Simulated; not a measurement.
# HgS (P3_221): reference runs

How does HgS come out in PBE? The cell is run as given and disturbed.

All numbers are computed with an electronic-structure code; they aren't measurements. Logs are shortened: lines on timing, memory, paths and dates and some standing lists are left out, and cuts for length are marked.

**1. The crystal as given**

It takes space group P3_221 (No. 154, trigonal). The conventional cell has a = 4.145 Å, b = 4.145 Å, c = 9.496 Å, α = 90.00°, β = 90.00°, γ = 120.00°. Hg (site symmetry 2) has 2 S at 2.37 Å as nearest neighbours. S (site symmetry 2) is surrounded by 2 Hg at 2.37 Å.

Measurements of this composition are mostly on another form, of space group No. 152.

**2. Single point, PBE**

input.yaml reads:

```yaml
crystal:
  lattice:
    - [4.145, 0.0, 0.0]
    - [-2.0725, 3.5896752987, 0.0]
    - [0.0, 0.0, 9.496]
  atoms:
    - { symbol: Hg, position: [0.2802, 0.2802, 0.0] }
    - { symbol: Hg, position: [0.0, 0.7198, 0.3333333333] }
    - { symbol: Hg, position: [0.7198, 0.0, 0.6666666667] }
    - { symbol: S, position: [0.5111, 0.5111, 0.5] }
    - { symbol: S, position: [0.0, 0.4889, 0.8333333333] }
    - { symbol: S, position: [0.4889, 0.0, 0.1666666667] }
hamiltonian:
  xc: pbe
  pseudopotentials: { kind: paw }
kpoints:
  mp_grid: { grid: [8, 8, 3] }
scf:
  occupations: { method: fermi_dirac, width: 0.05 }
output:
  forces: true
  stress: true
  eigenvalues: true
```

Potentials or basis: built-in PAW.

Started as:

```
$ dft run input.yaml --threads 2 --pin off --max-ram 5120MiB --backend cpu --events-out ev --progress --plain --runs-dir out
```

Log:

```text
Warning: RAYON_NUM_THREADS=2 ignored (pool sized by the plan → 2); use --threads N
Engine: dft, aarch64-unknown-linux-gnu
Pseudopotentials: kind: paw
Pseudopotential: Hg, paw, valence charge 20, recommended cutoff 420 eV (normal), Hg.paw
Pseudopotential: S, paw, valence charge 6, recommended cutoff 420 eV (normal), S.paw
Functional definition: PBE
  parameter kappa = 0.804
  parameter beta = 0.06672455060314922
  exchange = pbe_x(kappa = kappa, mu = beta*pi^2/3)
  correlation = pbe_c(beta = beta)
Crystal: 6 atoms, lattice volume = 141.293 Å³
Basis set: ecut = 420 eV, 2683 PW (Γ), exchange–correlation on 60×60×128 points (8 copies of the dense FFT grid, shifted against one another)
Bands: 47, of which v1, the nominal top of the filled ones, is band 39 counted from 1 (38 counted from 0)
Symmetry: 6 space group operations
Space group: P3221 (ITA 154), of the structure as read, at distance tolerance 5.2e-5 Å
k-points: 25 of 192 (time reversal used)
Non-local potential: Hg, projectors of the file, l = 0: 3, l = 1: 2, l = 2: 2, l = 3: 1
Non-local potential: S, projectors of the file, l = 0: 2, l = 1: 2, l = 2: 2
PAW form: soft (Blöchl's): semilocal exchange-correlation on the pseudo side does not see the compensation charge
PAW one-centre angular grid: Hg, 590 points (default); XC on 64 Gauss nodes
PAW one-centre angular grid: S, 110 points (default); XC on 64 Gauss nodes
Initial density: superposition of atomic densities (neutral atoms: chi_scale 0, normalization atom), corrected by the library's trained network
Initial wavefunctions: pseudopotential atomic-orbital guess
Functional: x = pbe(κ = 0.804, μ = 0.2195149727645171), c = pbe(β = 0.06672455060314922)
SCF iter   1: F=—  HF=-44147.270892 eV  |F-HF|=—  |Δ(HF+E_count)|=         —  Δρ=1.51e-3  dr2=2.26e-3  ethr=1.77e-3  ⟨swp⟩=7.0  Hψ=4765  notcnv=0  defer=11
preconditioner: auto → Resta (q_TF=auto, 2.471 Å⁻¹)  ε∞=6.0  [insulator: Δε(μ)=1.414 eV  Ē_g=10.317 eV  σ=0.050 eV  W_gap=1.00  n_scr=36 (ndim 8)  ℏωp=23.0 eV  f_vac=0.026  D(μ)=0.00/eV (n_scr^D=0)  ε∞_Penn≈6.0]
SCF iter   2: F=—  HF=-44147.272116 eV  |F-HF|=—  |Δ(HF+E_count)|=   1.22e-3  Δρ=7.54e-4  dr2=4.36e-4  ethr=2.89e-6  ⟨swp⟩=2.1  Hψ=2131  notcnv=0  defer=15
SCF iter   3: F=—  HF=-44147.272408 eV  |F-HF|=—  |Δ(HF+E_count)|=   2.91e-4  Δρ=1.91e-4  dr2=4.09e-5  ethr=5.59e-7  ⟨swp⟩=2.0  Hψ=1763  notcnv=0  defer=3
automatic band count: iteration 3 solves 46 bands in place of 47: the levels show a gap, and the empty bands left out lie too high to hold charge; the band table lists the bands solved (type scf.n_extra_bands for more)
SCF iter   4: F=—  HF=-44147.272434 eV  |F-HF|=—  |Δ(HF+E_count)|=   2.61e-5  Δρ=4.29e-5  dr2=2.83e-6  ethr=5.25e-8  ⟨swp⟩=2.0  Hψ=1779  notcnv=0  defer=3
SCF iter   5: F=—  HF=-44147.272435 eV  |F-HF|=—  |Δ(HF+E_count)|=   1.20e-6  Δρ=1.47e-5  dr2=3.65e-7  ethr=3.63e-9  ⟨swp⟩=2.9  Hψ=1968  notcnv=0  defer=3
SCF iter   6: F=-44147.272435 eV  HF=-44147.272435 eV  |F-HF|=1.49e-8  |Δ(HF+E_count)|=   1.63e-7  Δρ=3.31e-6  dr2=1.81e-8  ethr=1.28e-10  ⟨swp⟩=7.9  Hψ=4476  notcnv=0
SCF 1 converged in 6 iterations: F = -44147.272435 eV  dr2 = 1.81e-8
SCF converged after 6 iterations
Free energy (F): -44147.272435 eV
Harris-Foulkes:  -44147.272435 eV  (|F-HF|=1.49e-8)
Internal energy: -44147.272435 eV  (E = F + TS)
E sigma→0 (E₀):  -44147.272435 eV
Entropy (-TS):   -0.000000 eV (-0.000 meV/atom)
Fermi energy:    9.692852 eV
--- Per-component energies (eV) ---
  E_band       = -1423.345716
  E_kinetic    = 2130.958562
  E_local      = -9767.149287  (includes V_loc(G=0)·N_el)
  E_nonlocal   = 303.551409
  E_hartree    = 4147.611413
  E_xc         = -952.210443
  E_vxc        = -1048.654589  (∫ρ·V_xc dr)
  E_paw        = -31633.416949  (= ΣΔE_a)
  E_vpaw       = -1337.270795  (= ΣTr[D̂ρ^β])
  E_aug_tail   = 0.002792  (compensation charges beyond the density's cutoff)
  E_ewald      = -8376.619933
  E_smearing   = -0.000000  (= −TS)
  E_closure    = -0.000000  (closes the sum)
  Σ components = -44147.272435   (vs F -44147.272435, Δ=0.00e0)
--- Forces (eV/Å), atoms counted from 1 ---
  atom   1  Hg    -0.00673955    -0.01167324    -0.00000000
  atom   2  Hg    -0.00673955     0.01167324     0.00000000
  atom   3  Hg     0.01347910    -0.00000000    -0.00000000
  atom   4  S     -0.16823994    -0.29140012     0.00000000
  atom   5  S     -0.16823994     0.29140012     0.00000000
  atom   6  S      0.33647988     0.00000000     0.00000000
  max |Σ_I F_I| component: 1.02e-16 eV/Å
--- Stress (GPa, compression-positive) ---
        4.064079      -0.000000       0.000000
       -0.000000       4.064079      -0.000000
        0.000000      -0.000000       4.469026
  P = ⅓ Tr σ = 4.1991 GPa (41.991 kbar)
--- Band table (eV; the first three rows and the last of 25) ---
  k-point 0: bands = ["-105.3007", "-105.3006", "-105.3006", "-53.8988", "-53.8988", "-53.8975", "-53.7002", "-53.6999", "-53.6999", "-53.6799", "-53.6799", "-53.6794", "-4.4188", "-3.4531", "-3.4531", "1.6356", "1.6356", "2.1032", "2.1369", "2.1369", "2.4436", "2.5717", "2.6553", "2.6553", "2.8925", "2.8925", "2.9923", "2.9923", "3.0559", "3.0571", "4.7806", "4.7806", "7.0517", "7.4947", "7.4947", "7.5240", "8.5756", "8.8954", "8.8954", "10.3434", "12.2857", "12.2857", "13.8293", "13.8293", "14.5843", "15.5508"]
  k-point 1: bands = ["-105.3007", "-105.3006", "-105.3006", "-53.8992", "-53.8982", "-53.8977", "-53.7002", "-53.7000", "-53.6998", "-53.6801", "-53.6797", "-53.6795", "-4.2938", "-3.9423", "-3.0438", "1.1278", "1.9427", "2.0335", "2.2329", "2.3244", "2.4926", "2.5052", "2.5796", "2.6782", "2.9038", "2.9239", "2.9424", "2.9973", "3.0544", "3.0805", "4.6725", "5.2614", "6.2272", "7.5139", "7.5578", "7.6563", "8.7955", "8.8334", "8.9279", "10.7952", "11.7514", "12.0099", "13.7335", "14.6951", "14.8503", "15.0145"]
  k-point 2: bands = ["-105.3007", "-105.3006", "-105.3006", "-53.8988", "-53.8988", "-53.8976", "-53.7003", "-53.7000", "-53.6999", "-53.6799", "-53.6799", "-53.6794", "-4.3446", "-3.4441", "-3.4217", "1.5997", "1.6208", "2.1174", "2.1804", "2.2551", "2.4548", "2.5869", "2.6688", "2.6743", "2.8808", "2.8968", "2.9611", "3.0055", "3.0630", "3.0898", "4.8001", "4.8649", "6.4814", "6.9039", "7.4662", "7.9311", "8.3485", "8.6319", "8.8124", "10.6073", "12.5806", "12.6520", "13.3494", "13.5979", "14.6692", "15.4441"]
  k-point 24: bands = ["-105.3006", "-105.3006", "-105.3006", "-53.8994", "-53.8985", "-53.8980", "-53.7005", "-53.7004", "-53.7002", "-53.6800", "-53.6799", "-53.6798", "-3.7154", "-3.5368", "-3.1465", "1.2848", "2.0702", "2.2409", "2.3360", "2.4022", "2.5475", "2.6449", "2.7604", "2.8227", "2.9764", "3.0073", "3.0533", "3.0930", "3.1430", "3.3092", "4.6584", "4.9181", "5.1759", "6.0161", "6.2945", "6.7973", "7.1953", "7.4169", "8.3816", "11.5670", "11.8347", "12.3679", "13.5879", "14.2004", "14.4969", "15.1656"]
```

It took 4.6 s on 2 threads of Arm Neoverse V2, shared host; peak memory 0.42 GiB.

Results:

| Quantity | Value |
| --- | --- |
| Free energy | -44147.2724 eV |
| Pressure | 4.2 GPa |
| Largest force | 0.336 eV/Å |
| Band gap on the k mesh | 1.42 eV, indirect (least direct gap 1.45 eV) |

Forces on the atoms (eV/Å):
```
Hg  -0.007 -0.012  0.000
Hg  -0.007  0.012  0.000
Hg   0.013  0.000  0.000
S   -0.168 -0.291  0.000
S   -0.168  0.291  0.000
S    0.336  0.000  0.000
```

Caveat: odd divisions of the mesh miss points on the zone boundary, where band edges often lie, so the gap on the mesh can be too wide; spin-orbit coupling is left out, which moves the levels of the heavy elements.

**3. Single point, PBE (atoms moved at random, drawn with an rms of 0.05 Å)**

input.yaml reads:

```yaml
crystal:
  lattice:
    - [4.145, 0.0, 0.0]
    - [-2.0725, 3.5896752987, 0.0]
    - [0.0, 0.0, 9.496]
  atoms:
    - { symbol: Hg, position: [0.282813, 0.282572, -0.000218] }
    - { symbol: Hg, position: [0.001844, 0.718917, 0.333038] }
    - { symbol: Hg, position: [0.713069, -0.011438, 0.666455] }
    - { symbol: S, position: [0.492382, 0.494746, 0.503424] }
    - { symbol: S, position: [-0.01335, 0.47, 0.830282] }
    - { symbol: S, position: [0.485718, 0.003586, 0.170535] }
hamiltonian:
  xc: pbe
  pseudopotentials: { kind: paw }
kpoints:
  mp_grid: { grid: [8, 8, 3] }
scf:
  occupations: { method: fermi_dirac, width: 0.05 }
output:
  forces: true
  stress: true
  eigenvalues: true
```

Potentials or basis: built-in PAW.

Started as:

```
$ dft run input.yaml --threads 2 --pin off --max-ram 5120MiB --backend cpu --events-out ev --progress --plain --runs-dir out
```

It took 18 s on 2 threads of Arm Neoverse V2, shared host; peak memory 0.66 GiB.

Results (log left out):

```
Free energy            : -44147.2247 eV
Pressure               : 4.3 GPa
Largest force          : 0.992 eV/Å
Band gap on the k mesh : 1.37 eV, indirect (least direct gap 1.42 eV)
```

Forces on the atoms (eV/Å):
```
Hg  -0.053 -0.061 -0.035
Hg  -0.641 -0.393  0.647
Hg  -0.009 -0.246 -0.172
S    0.244 -0.083 -0.499
S   -0.128  0.612  0.421
S    0.586  0.171 -0.363
```

Stress tensor (GPa, compression positive):
```
3.56 0.06 0.01
0.06 4.73 0.70
0.01 0.70 4.60
```

Levels at points of the mesh, in eV from the valence-band top:
```
             k point  band 37  band 38  band 39  band 40  band 41  band 42
  (0.00, 0.00, 0.00)    -0.37    -0.05    -0.05     1.37     3.31     3.37
 (0.00, -0.50, 0.00)    -1.18    -0.76    -0.64     1.83     2.89     2.97
 (-0.50, 0.00, 0.00)    -1.12    -0.79    -0.66     1.71     2.94     3.19
(-0.50, -0.50, 0.00)    -1.08    -0.76    -0.73     1.73     2.90     3.05
```

Caveat: odd divisions of the mesh miss points on the zone boundary, where band edges often lie, so the gap on the mesh can be too wide; spin-orbit coupling is left out, which moves the levels of the heavy elements.
